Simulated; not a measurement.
CsGeCl3: stationary points along a deformation path

Level of theory: DFT PBE, scalar-relativistic, plane waves, PAW. Cutoff 420 eV, Γ-centred 6×6×6 k-points, Gaussian smearing of 0.05 eV. No spin polarisation. Energies are free energies at this smearing, counted from the undisturbed cell; pressure is positive in compression.

Zero of the scan (as given, not relaxed at this level; it stands at 1.0 GPa, and it needn't be the usual structure):

```yaml
crystal:
  lattice:
    - [3.84682, 2.22096, 3.17830]
    - [-3.84682, 2.22096, 3.17830]
    - [0.00000, -4.44192, 3.17830]
  atoms:
    - { symbol: Cs, position: [0.99840, 0.99840, 0.99840] }
    - { symbol: Ge, position: [0.51553, 0.51553, 0.51553] }
    - { symbol: Cl, position: [0.49671, 0.49671, 0.94864] }
    - { symbol: Cl, position: [0.49671, 0.94864, 0.49671] }
    - { symbol: Cl, position: [0.94864, 0.49671, 0.49671] }
```

At fixed volume and fractional coordinates, lengths along (0.000, 0.000, 1.000) are scaled against those across it; ρ is that ratio over its starting value. V = 32.585 Å³/atom. Δσ is the stress along the axis less the mean stress across it (compression positive).

| ρ | ΔE (meV/atom) | Δσ (GPa) | space group |
| --- | --- | --- | --- |
| 0.850 | 23.0 | 2.26 | R3m |
| 0.920 | 5.2 | 1.07 | R3m |
| 0.960 | 0.8 | 0.45 | R3m |
| 1.000 | 0.0 | -0.15 | R3m |
| 1.050 | 3.3 | -0.87 | R3m |
| 1.100 | 11.0 | -1.59 | R3m |
| 1.200 | 38.5 | -3.11 | R3m |

Problem. How does the stress give the slope of the energy, and where is the energy stationary?

Solution. Along the path d ln(length) is 2/3 d ln ρ on the axis and −1/3 d ln ρ across it, so dE/d ln ρ = −(2/3) V Δσ: the energy falls with ρ where Δσ is positive. Δσ vanishes or changes sign between ρ = 0.960 and 1.000, a minimum (near 0.99 by linear interpolation). Pairs of stationary points between two samples would go unseen, and could change a minimum read from distant neighbours into a maximum.

Problem. Integrate that slope from ρ = 1 to 1.200 by the trapezoid rule.

Solution. With V/N in Å³ and 1 eV/Å³ = 160.2 GPa the slopes at ρ = 1.000, 1.050, 1.100, 1.200 are 20, 117, 215, 422 meV/atom per unit of ln ρ. The steps add 3.3 + 7.7 + 27.7 = 38.8 meV/atom, against 38.5 from the energies; the trapezoid rule misses the curvature of the slope within each step.

Forces appear on the atoms along this scan, and letting them relax would lower the energy and soften the response.

Timing: 7 of the runs behind this (PBE single point; inputs of 5 atoms) took 9.5 to 16 s of wall time each (median 12 s), on one thread (processor not recorded). Launch command: `dft run input.yaml --threads 1 --pin off --max-ram 1228MiB --backend cpu --events-out ev --progress --plain --runs-dir out`. The program was a development build.
